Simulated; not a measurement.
# TiSeS: reference runs

How does TiSeS come out in PBE? The cell is run as given.

All numbers are computed with an electronic-structure code; they aren't measurements. Logs are shortened: lines on timing, memory, paths and dates and some standing lists are left out, and cuts for length are marked.

**1. The cell of the first run**

The cell holds a slab with vacuum, 6 atoms: a = 3.488 Å, b = 3.488 Å, c = 24.102 Å, α = 90.00°, β = 90.00°, γ = 120.00°.

**2. Single point, PBE (the (0 0 1) slab of TiSeS, cut from the database cell, not relaxed)**

Contents of input.yaml:

```yaml
crystal:
  lattice:
    - [3.4882679803, 0.0, 0.0]
    - [-1.7441339902, 3.0209286861, 0.0]
    - [0.0, 0.0, 24.1022028627]
  atoms:
    - { symbol: S, position: [0.0, 0.0, 0.3111748765] }
    - { symbol: Ti, position: [0.33333333, 0.66666666, 0.3663613923] }
    - { symbol: Se, position: [0.66666667, 0.33333334, 0.4323384535] }
    - { symbol: S, position: [0.0, 0.0, 0.5676615465] }
    - { symbol: Ti, position: [0.33333333, 0.66666666, 0.6228480622] }
    - { symbol: Se, position: [0.66666667, 0.33333334, 0.6888251235] }
hamiltonian:
  xc: pbe
  pseudopotentials: { kind: paw }
kpoints:
  mp_grid: { grid: [9, 9, 1] }
scf:
  occupations: { method: fermi_dirac, width: 0.05 }
output:
  forces: true
  eigenvalues: true
efield:
  axis: 3
  dipole_correction: true
  ramp_width: 0.04
```

Potentials or basis: built-in PAW.

On the command line:

```sh
dft run input.yaml --threads 4 --pin off --max-ram 11264MiB --backend cpu --events-out ev --progress --plain --runs-dir out
```

The log of the run:

```text
Warning: RAYON_NUM_THREADS=4 ignored (pool sized by the plan → 4); use --threads N
Engine: dft, aarch64-unknown-linux-gnu
Pseudopotentials: kind: paw
Pseudopotential: S, paw, valence charge 6, recommended cutoff 420 eV (normal), S.paw
Pseudopotential: Ti, paw, valence charge 12, recommended cutoff 420 eV (normal), Ti.paw
Pseudopotential: Se, paw, valence charge 16, recommended cutoff 420 eV (normal), Se.paw
Functional definition: PBE
  parameter kappa = 0.804
  parameter beta = 0.06672455060314922
  exchange = pbe_x(kappa = kappa, mu = beta*pi^2/3)
  correlation = pbe_c(beta = beta)
Crystal: 6 atoms, lattice volume = 253.984 Å³
Basis set: ecut = 420 eV, 4947 PW (Γ), exchange–correlation on 48×48×324 points (8 copies of the dense FFT grid, shifted against one another)
Bands: 41, of which v1, the nominal top of the filled ones, is band 34 counted from 1 (33 counted from 0)
Symmetry: 6 space group operations
Space group: P3m1 (ITA 156), of the structure as read, at distance tolerance 6.3e-5 Å
k-points: 12 of 81 (time reversal used)
Non-local potential: S, projectors of the file, l = 0: 2, l = 1: 2, l = 2: 2
Non-local potential: Ti, projectors of the file, l = 0: 3, l = 1: 2, l = 2: 3, l = 3: 1
Non-local potential: Se, projectors of the file, l = 0: 2, l = 1: 2, l = 2: 3, l = 3: 1
PAW form: soft (Blöchl's): semilocal exchange-correlation on the pseudo side does not see the compensation charge
PAW one-centre angular grid: S, 110 points (default); XC on 64 Gauss nodes
PAW one-centre angular grid: Ti, 590 points (default); XC on 64 Gauss nodes
PAW one-centre angular grid: Se, 590 points (default); XC on 64 Gauss nodes
Initial density: superposition of atomic densities (neutral atoms: chi_scale 0, normalization atom), corrected by the library's trained network
Initial wavefunctions: pseudopotential atomic-orbital guess
Functional: x = pbe(κ = 0.804, μ = 0.2195149727645171), c = pbe(β = 0.06672455060314922)
SCF iter   1: F=—  HF=-17748.953102 eV  |F-HF|=—  |Δ(HF+E_count)|=         —  Δρ=3.05e-3  dr2=3.12e-1  ethr=1.77e-3  p=0.043 e·Å  D=3.07e-2 V/Å  ΔV_dip=-0.74 eV  dr2_dipole=1.97e-1  V_vac-E_F(+/−)=5.20/5.94 eV  ⟨swp⟩=7.3  Hψ=2039  notcnv=0
efield: sawtooth ramp at fractional position 0.9800 (placed from the atoms, in the widest stretch of the axis that holds none; the zero of the levels goes with the place), width 0.0400; the density the first Hamiltonian is built on has a dipole p = 0.043 e·Å; the dipole correction subtracts the counter field D = 3.07e-2 V/Å, which shifts the + side's vacuum level by -0.74 eV against the − side's; the planar-averaged density in the ramp window peaks in size at 6.3e-5 e/Å³
preconditioner: auto → LDOS  [metal: Δε(μ)=0.107 eV  Ē_g=6.642 eV  σ=0.050 eV  W_gap=0.42  n_scr=46 (ndim 8)  ℏωp=13.2 eV  f_vac=0.494  D(μ)=1.21/eV (n_scr^D=6)  β→1.0]
[... 7 lines left out ...]
SCF iter   9: F=—  HF=-17748.930144 eV  |F-HF|=—  |Δ(HF+E_count)|=   5.31e-7  Δρ=6.07e-6  dr2=1.95e-7  ethr=2.78e-9  p=0.006 e·Å  D=3.96e-3 V/Å  ΔV_dip=-0.10 eV  dr2_dipole=8.19e-8  V_vac-E_F(+/−)=5.42/5.52 eV  ⟨swp⟩=2.1  Hψ=621  notcnv=0
SCF iter  10: F=-17748.930145 eV  HF=-17748.930145 eV  |F-HF|=2.74e-8  |Δ(HF+E_count)|=   1.91e-7  Δρ=2.11e-6  dr2=1.34e-8  ethr=1.47e-10  p=0.006 e·Å  D=3.94e-3 V/Å  ΔV_dip=-0.09 eV  dr2_dipole=3.47e-9  V_vac-E_F(+/−)=5.42/5.52 eV  ⟨swp⟩=7.8  Hψ=1844  notcnv=0
SCF 1 converged in 10 iterations: F = -17748.930145 eV  dr2 = 1.34e-8
SCF converged after 10 iterations
Free energy (F): -17748.930145 eV
Harris-Foulkes:  -17748.930145 eV  (|F-HF|=2.74e-8)
Internal energy: -17748.919327 eV  (E = F + TS)
E sigma→0 (E₀):  -17748.924736 eV
Entropy (-TS):   -0.010818 eV (-1.803 meV/atom)
Fermi energy:    1.438689 eV
Dipole field:    D = 0.004009 V/Å  (p = 0.005628 e·Å, saw-weighted, corrected)
Work function:   Φ+ = 5.4208 eV   Φ− = 5.5174 eV
Levels:          The Fermi level and band energies are counted from a zero that moves with the ramp; work functions are not
--- Per-component energies (eV) ---
  E_band       = -1652.759961
  E_kinetic    = 994.102160
  E_local      = -52032.773544  (includes V_loc(G=0)·N_el)
  E_nonlocal   = -1122.397877
  E_hartree    = 25517.361114
  E_xc         = -599.008064
  E_vxc        = -616.903031  (∫ρ·V_xc dr)
  E_paw        = -7115.766505  (= ΣΔE_a)
  E_vpaw       = 90.586772  (= ΣTr[D̂ρ^β])
  E_aug_tail   = -0.000956  (compensation charges beyond the density's cutoff)
  E_efield     = 0.000011  (sawtooth field / dipole correction)
  E_vefield    = -0.104549  (∫n·V_field dr)
  E_ewald      = 16609.564334
  E_smearing   = -0.010818  (= −TS)
  E_closure    = 0.000000  (closes the sum)
  Σ components = -17748.930145   (vs F -17748.930145, Δ=0.00e0)
--- Forces (eV/Å), atoms counted from 1 ---
  atom   1  S     -0.00000000     0.00000000    -0.10902127
  atom   2  Ti    -0.00000000    -0.00000000    -0.17588062
  atom   3  Se     0.00000000     0.00000000     0.24435471
  atom   4  S      0.00000000    -0.00000000    -0.07461301
  atom   5  Ti     0.00000000    -0.00000000    -0.19474060
  atom   6  Se     0.00000000     0.00000000     0.30987369
  max |Σ_I F_I| component: 2.71e-5 eV/Å
--- Band table (eV; the first three rows and the last of 12) ---
  k-point 0: bands = ["-56.2698", "-56.2628", "-45.7799", "-45.7799", "-45.7554", "-45.7554", "-45.7505", "-45.7505", "-45.7369", "-45.7221", "-45.7221", "-45.7072", "-32.4978", "-32.4880", "-32.4742", "-32.4742", "-32.4697", "-32.4697", "-12.3322", "-12.2350", "-11.2370", "-11.0936", "-3.4628", "-2.9521", "-1.3720", "-1.3720", "-1.3555", "-1.3555", "-0.4371", "0.4289", "1.6469", "1.6469", "1.6911", "1.6911", "1.8064", "1.8064", "1.8098", "1.8098", "2.3811", "2.6088", "4.9229"]
  k-point 1: bands = ["-56.2688", "-56.2617", "-45.7799", "-45.7797", "-45.7554", "-45.7552", "-45.7506", "-45.7505", "-45.7368", "-45.7221", "-45.7221", "-45.7071", "-32.4953", "-32.4864", "-32.4856", "-32.4818", "-32.4770", "-32.4725", "-12.1976", "-12.1018", "-11.1840", "-11.0485", "-3.3054", "-2.8111", "-1.8160", "-1.6925", "-1.3367", "-1.3168", "-0.0740", "0.4584", "0.5417", "0.6768", "1.0108", "1.0517", "1.9795", "1.9916", "2.3947", "2.4107", "2.6570", "2.9079", "4.4319"]
  k-point 2: bands = ["-56.2662", "-56.2591", "-45.7799", "-45.7791", "-45.7553", "-45.7546", "-45.7507", "-45.7506", "-45.7365", "-45.7223", "-45.7222", "-45.7067", "-32.5173", "-32.5128", "-32.4888", "-32.4840", "-32.4794", "-32.4789", "-11.8280", "-11.7377", "-11.0443", "-10.9321", "-2.9086", "-2.5217", "-2.3955", "-2.2034", "-1.2796", "-1.2517", "-1.0808", "-0.9829", "0.2139", "0.4661", "0.5152", "0.5974", "1.7966", "1.8401", "2.7620", "2.7909", "2.8583", "3.0780", "4.0235"]
  k-point 11: bands = ["-56.2600", "-56.2529", "-45.7787", "-45.7786", "-45.7542", "-45.7541", "-45.7511", "-45.7507", "-45.7358", "-45.7227", "-45.7223", "-45.7060", "-32.5473", "-32.5440", "-32.5429", "-32.5395", "-32.4735", "-32.4636", "-10.7441", "-10.7004", "-10.6131", "-10.5869", "-2.9156", "-2.8271", "-2.7359", "-2.6972", "-2.6090", "-2.5598", "-1.3992", "-1.2110", "-1.1243", "-0.9501", "-0.9166", "-0.8536", "2.4323", "2.4362", "2.7410", "2.8232", "2.8702", "3.0108", "4.1692"]
```

Run time: 3.4 s. Hardware: 4 threads of Arm Neoverse V1, shared host; peak memory 0.6 GiB.

What came out:

| Quantity | Value |
| --- | --- |
| Free energy | -17748.9301 eV |
| Largest force | 0.310 eV/Å |
| Band gap on the k mesh | none (metal or under the smearing width) |
| Work function of the upper face | 5.42 eV |
| Work function of the lower face | 5.52 eV |
| Dipole across the slab | 0.006 e·Å |

Forces on the atoms (eV/Å):
```
S    0.000  0.000 -0.109
Ti   0.000  0.000 -0.176
Se   0.000  0.000  0.244
S    0.000  0.000 -0.075
Ti   0.000  0.000 -0.195
Se   0.000  0.000  0.310
```

Levels at points of the mesh, in eV from the Fermi level:
```
           k point  band 30  band 31  band 32  band 33  band 34  band 35  band 36  band 37  band 38  band 39
(0.00, 0.00, 0.00)    -1.01     0.21     0.21     0.25     0.25     0.37     0.37     0.37     0.37     0.94
```
